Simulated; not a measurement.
Geometry optimisation: input, command and trajectory.

```yaml
crystal:
  lattice:
    - [-1.3799740541, 1.9268731701, 4.2377754679]
    - [1.3799740541, -1.9268731701, 4.2377754679]
    - [1.3799740541, 1.9268731701, -4.2377754679]
  atoms:
    - { symbol: V, position: [0.0, 0.0, 0.0] }
    - { symbol: Pt, position: [0.3395653141, 0.3395653141, 0.0] }
    - { symbol: Pt, position: [0.6604346859, 0.6604346859, 0.0] }
basis:
  ecutwfc: 420
kpoints:
  mp_grid: { grid: [18, 18, 18] }
hamiltonian:
  xc: pbesol
scf:
  occupations: { method: gaussian, width: 0.1 }
output:
  forces: true
  stress: true
  eigenvalues: true
relax:
  adjacent_minimum: "off"
  f_tol: 0.01
  max_steps: 30
  cell: { stress_tol: 0.1, fix: [volume] }
```

```bash
dft run input.yaml --threads 1 --pin off --max-ram 2560MiB --backend cpu --events-out ev --progress --plain --runs-dir out
```

Level of theory: DFT PBEsol, scalar-relativistic, plane waves, PAW.

The volume is held at 1.06 times that of the relaxed cell.

Of 4 frames 3 are shown, positions in Å and forces in eV/Å; the SCF threshold varies from step to step. Steps run on the plane waves of an earlier cell, with a Pulay correction in the pressure. The basis is chosen afresh for the last frame, the zero of the energies, and at times for earlier ones too; energy and pressure can step there, also at an unchanged geometry. Where two frames share a geometry here, they differ by under 2 meV/atom and 0.3 GPa.

```xyz
3
Lattice="-1.3800 1.9269 4.2378 1.3800 -1.9269 4.2378 1.3800 1.9269 -4.2378" Properties=species:S:1:pos:R:3:forces:R:3 pbc="T T T" step=1 free_energy_over_end_meV_per_atom=0.06 pressure_GPa=-14.01
V     0.0000    0.0000    0.0000    0.0000    0.0000    0.0000
Pt    0.0000    0.0000    2.8780    0.0000    0.0000    0.0455
Pt    0.0000    0.0000    5.5975    0.0000    0.0000   -0.0455
3
Lattice="-1.3795 1.9261 4.2410 1.3795 -1.9261 4.2410 1.3795 1.9261 -4.2410" Properties=species:S:1:pos:R:3:forces:R:3 pbc="T T T" step=2 free_energy_over_end_meV_per_atom=0.02 pressure_GPa=-13.95
V     0.0000    0.0000    0.0000    0.0000    0.0000    0.0000
Pt    0.0000    0.0000    2.8847    0.0000    0.0000   -0.0309
Pt    0.0000    0.0000    5.5974    0.0000    0.0000    0.0309
3
Lattice="-1.3798 1.9239 4.2451 1.3798 -1.9239 4.2451 1.3798 1.9239 -4.2451" Properties=species:S:1:pos:R:3:forces:R:3 pbc="T T T" step=4 free_energy_over_end_meV_per_atom=0.00 pressure_GPa=-13.95
V     0.0000    0.0000    0.0000    0.0000    0.0000    0.0000
Pt    0.0000    0.0000    2.8868    0.0000    0.0000    0.0019
Pt    0.0000    0.0000    5.6034    0.0000    0.0000   -0.0019
```

Time: 2.9 min on 1 thread of Arm Neoverse V2 (shared host), peak memory 1.1 GiB.

Spin–orbit coupling is left out, which can shift energies with elements as heavy as these.